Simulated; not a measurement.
# Two runs on GdSe

The geometry is COD entry 9008640, unchecked; take it as a test cell. The listed cell was then made from it by scaling, straining or moving an atom.

First run: DFT, PBE, PAW with the program's default frozen-core files, scalar-relativistic.

Command: `dft run input.yaml --threads 1 --pin off --max-ram 3072MiB --backend cpu --events-out ev --progress --plain --runs-dir out` The run took about 19 s on 1 thread of a shared machine.

```yaml
crystal:
  lattice:
    - [0.0, 2.8265957167, 2.8265957167]
    - [2.8265957167, 0.0, 2.8265957167]
    - [2.8265957167, 2.8265957167, 0.0]
  atoms:
    - { symbol: Gd, position: [0.0, 0.0, 0.0], spin: 7.0 }
    - { symbol: Se, position: [0.5, 0.5, 0.5] }
magnetization:
  spin_polarized: true
kpoints:
  mp_grid: { grid: [10, 10, 10] }
scf:
  occupations: { method: fermi_dirac, width: 0.05 }
hamiltonian:
  xc: pbe
  pseudopotentials: { kind: paw }
output:
  forces: true
  stress: true
  efg: { contact_densities: true }
relax:
  f_tol: 0.005
  max_steps: 80
  cell: {}
```

Result: converged; relaxed volume 25.119 Å³/atom; moment 6.76 μB; 47 SCF iterations in all.

Where the f shell is localised, expect the real compound to differ from this run without U.

No spin–orbit coupling, which matters for the heavy atoms here.

The input is then changed:

```diff
@@ -12,5 +12,6 @@
   mp_grid: { grid: [10, 10, 10] }
 scf:
-  occupations: { method: fermi_dirac, width: 0.05 }
+  occupations: { method: cold, width: 0.15 }
+  mixing: { preconditioner: local_kerker }
 hamiltonian:
   xc: pbe
@@ -24,3 +25,4 @@
   max_steps: 80
   cell: {}
+accuracy: high
```

Task: What does the second run give?

Result: It converged; energy at zero smearing -0.3 meV/atom from the first run; relaxed volume 25.083 Å³/atom; moment 6.77 μB; 43 SCF iterations in all.
